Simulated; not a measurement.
InPH4O6: a ladder of calculations

Cell of run 1: a measured structure from the Crystallography Open Database (COD), ions relaxed with PBE at fixed cell.

Space group P2_1/c (No. 14); a = 5.4508, b = 10.2229, c = 10.2997 Å, β = 120.44°.

```
site  Wyckoff  site symmetry       x       y       z
  In       4e              1  0.8843  0.6734  0.2936
  H5       4e              1  0.0953  0.4612  0.2522
  H9       4e              1  0.3753  0.5479  0.3019
 H13       4e              1  0.6283  0.6553  0.9770
 H17       4e              1  0.4055  0.6820  0.0307
   P       4e              1  0.2701  0.8563  0.1761
 O25       4e              1  0.0599  0.8371  0.2345
 O29       4e              1  0.1665  0.7820  0.0251
 O33       4e              1  0.5663  0.8009  0.2945
 O37       4e              1  0.2929  0.0054  0.1531
 O41       4e              1  0.1637  0.5524  0.2518
 O45       4e              1  0.5853  0.6341  0.0574
```

One atom of each set is listed.

All runs are DFT with the program (plane waves and PAW, scalar-relativistic unless spin–orbit coupling is named, Γ-centred meshes, Fermi–Dirac smearing where given) in this cell.

Run 1: PBE, atoms relaxed; 420 eV, 5×3×3 k-points, smearing 0.02 eV.
Run 2: r2SCAN, at the relaxed atoms; 500 eV, 5×3×3 k-points, smearing 0.02 eV.
Run 3: PBE, gradients read without the response of the cores, at the relaxed atoms; 420 eV, 5×3×3 k-points, smearing 0.02 eV.
Run 4: LDA, at the relaxed atoms; 420 eV, 5×3×3 k-points, smearing 0.02 eV.

```json
{"run": "1", "In V_zz (η)": "-2.70 (0.53)", "O25 V_zz (η)": "10.39 (0.43)", "O33 V_zz (η)": "10.27 (0.43)", "O41 V_zz (η)": "-12.16 (0.61)", "O45 V_zz (η)": "-12.74 (0.62)"}
```

The results of the other runs, out of order. V_zz in 10²¹ V/m²; 5 of the 12 sets of like atoms are followed.

| result | In V_zz (η) | O25 V_zz (η) | O33 V_zz (η) | O41 V_zz (η) | O45 V_zz (η) |
| --- | --- | --- | --- | --- | --- |
| A | -2.78 (0.54) | 10.16 (0.42) | 10.01 (0.43) | -11.51 (0.58) | -12.02 (0.59) |
| B | -2.64 (0.54) | 10.48 (0.40) | 10.35 (0.39) | -12.29 (0.64) | -13.00 (0.64) |
| C | -2.42 (0.43) | 10.70 (0.43) | 10.57 (0.43) | -12.49 (0.61) | -13.08 (0.62) |

Q: Which result belongs to which run?

A: A is run 4, B is run 2, C is run 3. Taken one at a time, the functional (between the two that differ most) moves the tensors on these sites by up to 1.31 (largest principal value of the change, on O45), the response of the cores by 0.42 (In).

Without spin–orbit coupling (the program notes it for In) the gradients can shift by some per cent, and by up to a factor of two, as the program warns. The database positions were far from equilibrium, so the relaxed structure may not be the compound's real one. In runs 2, 4 the atoms aren't at the calculated equilibrium (largest force 0.52, 0.57 eV/Å).

Run times: 4 timed runs behind this (inputs of 48 atoms) took 22 s to 2.3 min of wall time each, on 4 threads of Intel Xeon 6975P-C (Granite Rapids). Launch command: `dft run input.yaml --threads 4 --pin off --max-ram 8192MiB --backend cpu --events-out ev --progress --plain --runs-dir out`. The hosts were shared, so the times are rough. The program was a development build.
